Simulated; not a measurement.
## Calculated gradients around a point defect for MgF2 with Cl replacing F

Defect: Cl replacing F, neutral cell, 24 atoms; a supercell of MgF2 (space group Pa-3) built from a computed structure from the Materials Project (it need not be an observed phase), with the ions relaxed around the defect (PBE).

Space group R3:H (No. 146); a = 7.0885, c = 17.3633 Å, γ = 120.00°.

| site | Wyckoff | site symmetry | x | y | z |
| --- | --- | --- | --- | --- | --- |
| Mg1 | 3a | 3. | 0.3333 | 0.6667 | 0.1668 |
| Mg2 | 3a | 3. | 0.0000 | 0.0000 | 0.0084 |
| Mg3 | 9b | 1 | 0.8266 | 0.6638 | 0.1702 |
| Mg4 | 9b | 1 | 0.5440 | 0.0299 | 0.0048 |
| Cl | 3a | 3. | 0.3333 | 0.6667 | 0.9825 |
| F10 | 3a | 3. | 0.6667 | 0.3333 | 0.1562 |
| F11 | 9b | 1 | 0.6142 | 0.5535 | 0.8908 |
| F12 | 9b | 1 | 0.9382 | 0.2337 | 0.0561 |
| F17 | 9b | 1 | 0.0597 | 0.6272 | 0.1129 |
| F18 | 9b | 1 | 0.7524 | 0.9712 | 0.9426 |
| F23 | 3a | 3. | 0.3333 | 0.6667 | 0.8218 |
| F24 | 3a | 3. | 0.6667 | 0.3333 | 0.9988 |

One atom of each set is listed; the run and its k-mesh use a cell of 24 atoms with edges of 7.09, 7.09, 7.09 Å.

All values are calculated (DFT, PBE, plane waves and PAW, scalar-relativistic, 420 eV cutoff, Γ-centred 3×3×3 k-points, Fermi–Dirac smearing 0.01 eV), not measured.

C_Q = eQV_zz/h, which is 24.18 MHz for Q = 1 b and V_zz = 10²¹ V/m²; η = (V_xx − V_yy)/V_zz.

Moments used: Q(35Cl) = -81.12 mb; Q(25Mg) = 199.4 mb. A dash for C_Q marks nuclei without such a moment.

The last gradient column comes from a run on the pure host: its own cell of 12 atoms at the same lattice, PBE, 6×6×6 k-points, ions relaxed with PBE. Small differences can come from the two k-meshes.

(1) List the sites by distance from the defect with their parameters.

## Answers

(1) The run is not spin-polarised.

```csv
site,atoms alike,distance (Å),to the next image (Å),V_zz (10²¹ V/m²),η,C_Q (MHz),V_zz (η) in the pure host
Cl,1,0.00,7.09,-4.51,0.00,8.84,F -5.09 (0.00)
Mg4,3,2.27,5.16,-1.68,0.96,-8.10,1.33 (0.00)
F18,3,2.75,4.63,-5.60,0.37,–,-5.09 (0.00)
F23,1,2.79,5.07,-4.00,0.00,–,-5.09 (0.00)
F17,3,2.90,4.55,-4.73,0.24,–,-5.09 (0.00)
F11,3,2.96,4.56,-5.11,0.34,–,-5.09 (0.00)
F12,3,3.21,4.35,-3.72,0.32,–,-5.09 (0.00)
Mg2,1,4.12,4.12,0.92,0.00,4.42,1.33 (0.00)
F10,1,4.94,4.94,-5.06,0.00,–,-5.09 (0.00)
```

The nearest sites are listed, then the nearest (where missing) and the farthest of each element, and those where the tensor moves most: 9 of 12 sites, with |V_zz| up to 4.16 on the others.

Against the pure host, among the host's own atoms, the gradient tensor moves most on F18 at 2.75 Å, by 1.50 along its most changed direction (V_zz from -5.09 to -5.60); on F10, the farthest listed (4.94 Å), it moves by 0.03. On Mg4 the largest value lies along another axis than in the host, so the two V_zz can't be compared directly.

The impurity has 3 Mg at 2.27 Å; also 4 Mg at 3.20–3.26 Å.

The defect repeats with the cell of 24 atoms, so it feels its images. Mg2 and F10 lie about as near to a second image as to the first, so V_zz and η there (zeros too) aren't those beside a lone defect. The relaxation keeps the site symmetry 3 of the start, so the impurity can move only along its axis; a start off the site could end lower. The cell keeps the host's lattice, and with the defect in it the PBE pressure is 6 GPa. Where η is near 1 the sign of V_zz means little.

The relaxation (7 steps) took 80 s of wall time (80 s of CPU time) and 0.69 GiB at its peak, on 1 thread of Intel Xeon Platinum 8488C (Sapphire Rapids) (x86_64; 2 cores open to the job, memory cap 2.5 GiB, no GPU), a shared host with a load of 0.3 a core.
